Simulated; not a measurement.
AlAu, vacancy hop by nudged elastic band

The input file (plane waves):

```yaml
crystal:
  lattice:
    - [6.336823, 0.0, 0.0]
    - [0.0, 6.59169, 0.0]
    - [-0.34307, 0.0, 6.253748]
  atoms:
    - { symbol: Al, position: [0.31840814, 0.12162617, 0.92284438] }
    - { symbol: Al, position: [0.67969474, 0.37434415, 0.0819326] }
    - { symbol: Au, position: [0.47741812, 0.12279225, 0.30800686] }
    - { symbol: Au, position: [0.52431021, 0.37705655, 0.6913481] }
    - { symbol: Au, position: [0.00928153, 0.12730745, 0.18716159] }
    - { symbol: Au, position: [0.99323044, 0.37851565, 0.81749634] }
    - { symbol: Al, position: [0.82199112, 0.12466067, 0.54922271] }
    - { symbol: Al, position: [0.18314957, 0.37557398, 0.45373547] }
    - { symbol: Al, position: [0.67786909, 0.88152647, 0.08691299] }
    - { symbol: Au, position: [0.47681299, 0.62891133, 0.30524814] }
    - { symbol: Au, position: [0.52814539, 0.87548747, 0.68766699] }
    - { symbol: Au, position: [0.00593756, 0.61962706, 0.19005383] }
    - { symbol: Au, position: [0.98848767, 0.8733424, 0.81348095] }
    - { symbol: Al, position: [0.81852533, 0.62373191, 0.54967937] }
    - { symbol: Al, position: [0.17739377, 0.88326346, 0.44866835] }
kpoints:
  mp_grid: { grid: [2, 2, 2] }
magnetization:
  spin_polarized: false
scf:
  occupations: { method: fermi_dirac, width: 0.05 }
hamiltonian:
  pseudopotentials: { kind: paw }
  xc: pbe
basis:
  ecutwfc: 420
neb:
  images: 5
  relax_end_points: true
  climbing: true
  f_tol: 0.1
  max_iterations: 40
  order_check: false
  final_atoms:
    - { symbol: Al, position: [0.31840814, 0.12162617, 0.92284438] }
    - { symbol: Al, position: [0.67969474, 0.37434415, 0.0819326] }
    - { symbol: Au, position: [0.47741812, 0.12279225, 0.30800686] }
    - { symbol: Au, position: [0.52431021, 0.37705655, 0.6913481] }
    - { symbol: Au, position: [0.00928153, 0.12730745, 0.18716159] }
    - { symbol: Au, position: [0.99323044, 0.37851565, 0.81749634] }
    - { symbol: Al, position: [0.82199112, 0.12466067, 0.54922271] }
    - { symbol: Al, position: [0.18314957, 0.37557398, 0.45373547] }
    - { symbol: Al, position: [0.67786909, 0.88152647, 0.08691299] }
    - { symbol: Au, position: [0.47681299, 0.62891133, 0.30524814] }
    - { symbol: Au, position: [0.52814539, 0.87548747, 0.68766699] }
    - { symbol: Au, position: [0.00593756, 0.61962706, 0.19005383] }
    - { symbol: Au, position: [0.98848767, 0.8733424, 0.81348095] }
    - { symbol: Al, position: [0.81852533, 0.62373191, 0.54967937] }
    - { symbol: Al, position: [0.31511541, 0.62278958, 0.92202905] }
```

The command:

```bash
dft run input.yaml --threads 4 --pin off --max-ram 8192MiB --backend cpu --events-out ev --progress --plain --runs-dir out
```

Origin of the cell: a database entry, scaled a little.

The cell is 1×2×1 cells of AlAu with one Al taken out; atom 15 (Al) hops into the empty site, 3.50 Å away before the end points are relaxed. All atoms were shaken by about 0.02 Å first.

Output (shortened):

```
SCF iter   1: F=—  HF=-108961.619407 eV  Δρ=4.14e-3  dr2=7.76e-2  defer=23
SCF iter   2: F=—  HF=-108961.614158 eV  Δρ=2.55e-3  dr2=3.69e-2  defer=49
SCF iter   3: F=—  HF=-108961.607628 eV  Δρ=4.93e-4  dr2=2.43e-3  defer=49
[… 3 lines left out …]
SCF iter   7: F=—  HF=-108961.607179 eV  Δρ=1.30e-5  dr2=8.83e-7  defer=58
SCF iter   8: F=—  HF=-108961.607179 eV  Δρ=4.62e-6  dr2=1.12e-7  defer=58
SCF iter   9: F=-108961.607179 eV  HF=-108961.607179 eV  Δρ=1.79e-6  dr2=1.60e-8
NEB iter   1: max|band force component| = 1.381e1 eV/Å  barrier→ = 5.6485 eV  barrier← = 5.8724 eV  Δτ_max = 0.1963 Å  (62 SCF iters)
NEB iter   2: max|band force component| = 5.023e0 eV/Å  barrier→ = 2.1198 eV  barrier← = 2.3437 eV  Δτ_max = 0.1434 Å  (44 SCF iters)
NEB iter   3: max|band force component| = 2.065e0 eV/Å  barrier→ = 1.0910 eV  barrier← = 1.3149 eV  Δτ_max = 0.1201 Å  (41 SCF iters)
NEB iter   4: max|band force component| = 7.029e-1 eV/Å  barrier→ = 0.7771 eV  barrier← = 1.0010 eV  Δτ_max = 0.0598 Å  (40 SCF iters)
NEB iter   5: max|band force component| = 1.945e-1 eV/Å  barrier→ = 0.7244 eV  barrier← = 0.9483 eV  CI = image 2  Δτ_max = 0.1628 Å  (35 SCF iters)
NEB iter   6: max|band force component| = 1.306e-1 eV/Å  barrier→ = 0.7500 eV  barrier← = 0.9739 eV  CI = image 2  Δτ_max = 0.1848 Å  (37 SCF iters)
NEB iter   7: max|band force component| = 2.735e-1 eV/Å  barrier→ = 0.7675 eV  barrier← = 0.9914 eV  CI = image 2  Δτ_max = 0.0555 Å  (38 SCF iters)
NEB iter   8: max|band force component| = 1.213e-1 eV/Å  barrier→ = 0.7541 eV  barrier← = 0.9780 eV  CI = image 2  Δτ_max = 0.0931 Å  (34 SCF iters)
NEB iter   9: max|band force component| = 1.837e-2 eV/Å  barrier→ = 0.7549 eV  barrier← = 0.9787 eV  CI = image 2  Δτ_max = 0.0000 Å  (34 SCF iters)
--- NEB band (7 images, 9 band iterations, 365 SCF iterations, 69 more in tests of the images' electronic states and relaxations of end points) ---
  forward barrier  = 0.754855 eV
  backward barrier = 0.978748 eV
  lagrangian_above_aufbau_ev (what the smearing adds, to first order; not taken off the barriers): saddle image -0.025330 eV, end points -0.020055 and -0.030981 eV
  climbing image's point = of an order that was not read
  energies are F+E_penalty+E_count in eV, relative to image 0
  image     s (Å)  Δ vs image 0  max|band force component| (eV/Å)
      0    0.0000      0.000000                                 —
      1    0.8101      0.471948                          9.385e-3
  *   2    1.6203      0.754855                          1.567e-2
      3    2.2017      0.648529                          1.837e-2
      4    2.7831      0.432108                          1.349e-2
      5    3.3650      0.057362                          7.389e-3
      6    3.9469     -0.223893                                 —
```

The converged band:

```tsv
image	path over all atoms (Å)	ΔF (eV)	Al x	y	z (Å)
0	0.00	0.000	0.96	5.74	2.87
1	0.81	0.472	1.09	5.25	3.28
2	1.62	0.755	1.22	4.68	3.79
3	2.20	0.649	1.35	4.45	4.23
4	2.78	0.432	1.46	4.30	4.74
5	3.37	0.057	1.57	4.22	5.30
6	3.95	-0.224	1.69	4.12	5.72
```

Relaxed start, forces in eV/Å:

```xyz
15
Lattice="6.337 0.000 0.000 0.000 6.592 0.000 -0.343 0.000 6.254" Properties=species:S:1:pos:R:3:forces:R:3 pbc="T T T" image=0
Al    1.709    0.830    5.679    0.000    0.000    0.002
Al    4.310    2.542    0.515    0.001    0.000   -0.001
Au    2.886    0.830    1.906    0.000    0.000    0.000
Au    3.044    2.578    4.383    0.000    0.002    0.002
Au   -0.030    0.829    1.205   -0.006    0.000   -0.001
Au    6.080    2.486    5.080    0.002    0.000   -0.001
Al    4.952    0.830    3.460    0.000    0.000   -0.001
Al    0.959    2.508    2.865    0.001    0.000   -0.001
Al    4.310    5.709    0.515    0.001    0.000   -0.001
Au    2.886    4.125    1.885    0.002    0.000   -0.001
Au    3.044    5.673    4.383    0.000   -0.002    0.002
Au    0.034    4.125    1.140   -0.003    0.000    0.000
Au    6.080    5.765    5.080    0.002    0.000   -0.001
Al    5.013    4.125    3.399    0.001    0.000    0.002
Al    0.959    5.743    2.865    0.001   -0.001   -0.001
```

Highest image (2), forces in eV/Å:

```xyz
15
Lattice="6.337 0.000 0.000 0.000 6.592 0.000 -0.343 0.000 6.254" Properties=species:S:1:pos:R:3:forces:R:3 pbc="T T T" image=2
Al    1.629    0.783    5.728   -0.003   -0.008   -0.002
Al    4.410    2.568    0.555   -0.014   -0.001   -0.003
Au    2.930    0.813    1.873    0.011   -0.002   -0.008
Au    3.035    2.582    4.421    0.007    0.004   -0.012
Au   -0.081    0.679    1.227   -0.016    0.010    0.014
Au    6.144    2.649    5.104   -0.015    0.000    0.007
Al    5.046    0.971    3.441    0.015    0.001    0.002
Al    0.984    2.319    2.701    0.011   -0.004    0.003
Al    4.236    5.650    0.534   -0.011   -0.005   -0.006
Au    2.834    4.112    1.835    0.010    0.008    0.006
Au    3.205    5.950    4.356    0.002    0.010   -0.010
Au    0.066    4.310    1.291    0.011    0.007    0.016
Au    5.923    5.863    5.119   -0.008   -0.015   -0.001
Al    4.896    4.196    3.369    0.006    0.005    0.006
Al    1.217    4.680    3.794   -0.008   -0.010   -0.014
```

Relaxed end, forces in eV/Å:

```xyz
15
Lattice="6.337 0.000 0.000 0.000 6.592 0.000 -0.343 0.000 6.254" Properties=species:S:1:pos:R:3:forces:R:3 pbc="T T T" image=6
Al    1.690    0.830    5.719   -0.003    0.009    0.000
Al    4.345    2.473    0.611   -0.005    0.000   -0.006
Au    2.842    0.789    1.900   -0.002    0.000   -0.008
Au    3.163    2.473    4.348   -0.003    0.000   -0.005
Au   -0.008    0.726    1.256    0.000    0.003    0.002
Au    6.006    2.472    5.070    0.000    0.003    0.010
Al    5.034    0.677    3.393    0.004    0.000    0.000
Al    0.973    2.473    2.839    0.014   -0.001   -0.003
Al    4.291    5.768    0.491    0.001    0.001    0.005
Au    2.841    4.157    1.900    0.000   -0.001   -0.005
Au    2.981    5.769    4.301   -0.005   -0.001   -0.011
Au   -0.008    4.219    1.256    0.000   -0.002    0.002
Au    6.075    5.769    5.127   -0.001    0.000    0.011
Al    5.034    4.268    3.393    0.001   -0.001    0.001
Al    1.689    4.116    5.717    0.000   -0.010    0.006
```

Barrier of this path: 0.75 eV forwards, 0.98 eV backwards, after 9 band iterations.

Caveats: no moments, though an odd count or open d shells may carry them; no spin-orbit coupling, though heavy elements are present; the k mesh is coarse if the cell is a metal; a small cell with a neutral vacancy and no spin, whose shape can make like sites unlike; the cell is held at a rescaled volume, and strain moves barriers; the hop was drawn among near neighbours and need not be the easiest path; few images and a loose tolerance, and neither the top nor the ends were tested for their order.

Time: 91 s on 4 threads of AMD EPYC 9R45 96-Core Processor (Zen 5), with other jobs on the host, peak memory 1.6 GiB, from the program's own first density.
